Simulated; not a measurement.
The system is CaNi2.

```
Ni Ca
1.0
     0.00000    3.56266    3.56266
     3.56266    0.00000    3.56266
     3.56266    3.56266    0.00000
Ni Ca
4 2
Cartesian
  2.6720 2.6720 0.8907
  2.6720 0.8907 2.6720
  0.8907 2.6720 2.6720
  0.8907 0.8907 0.8907
  5.3440 5.3440 5.3440
  3.5627 3.5627 3.5627
```

The cell is a database's computed one.

```yaml
Program: an electronic-structure code
Task: relaxation of cell and atoms
Functional: PBEsol
Potentials_or_basis: built-in PAW
Cutoff: "420 eV (not typed: the program's choice for these potentials)"
k_mesh: 7 × 7 × 7
Occupations: fermi-dirac, width 0.05 eV
Spin: collinear spin, ferromagnetic start
Starting_moments: "[1.0, 1.0, 1.0, 1.0, 0.0, 0.0] μB"
```

At the start: volume 15.07 Å³/atom.

Question: How do energy, volume and symmetry change on relaxing?

Answer: It ends after 4 steps and the volume is 14.70 Å³/atom (-2.5 %); space group Fd-3m (No. 227, to 0.05 Å); moment 0.00 μB per cell.

The path:
| step | energy change (eV) | largest force (eV/Å) | volume (Å³) |
| --- | --- | --- | --- |
| 1 | 0.0000 | 0.0000 | 90.44 |
| 2 | -0.0175 | 0.0000 | 88.53 |
| 3 | -0.0180 | 0.0000 | 88.19 |
| 4 | -0.0177 | 0.0000 | 88.19 |

Final structure:
```yaml
crystal:
  lattice:
    - [0.00000, 3.53293, 3.53293]
    - [3.53293, 0.00000, 3.53293]
    - [3.53293, 3.53293, 0.00000]
  atoms:
    - { symbol: Ni, position: [0.12500, 0.12500, 0.62500] }
    - { symbol: Ni, position: [0.12500, 0.62500, 0.12500] }
    - { symbol: Ni, position: [0.62500, 0.12500, 0.12500] }
    - { symbol: Ni, position: [0.12500, 0.12500, 0.12500] }
    - { symbol: Ca, position: [0.75000, 0.75000, 0.75000] }
    - { symbol: Ca, position: [0.50000, 0.50000, 0.50000] }
```

Caveat: the plane-wave basis is chosen anew once the cell has moved, so the energies of steps on either side of that aren't comparable; the PAW data sets come from PBE, with cores solved anew for the run's functional, which leaves a small shift of forces and pressure; the starting moments weren't kept.

The PBEsol cell relaxation behind this (6 atoms in its input) took 77 s (wall time) on 2 threads of Arm Neoverse N1, with a peak memory of 0.5 GiB. The command was `dft run input.yaml --threads 2 --pin off --max-ram 5632MiB --backend cpu --events-out ev --progress --plain --runs-dir out`. The host was shared with other jobs. The program was a development build.
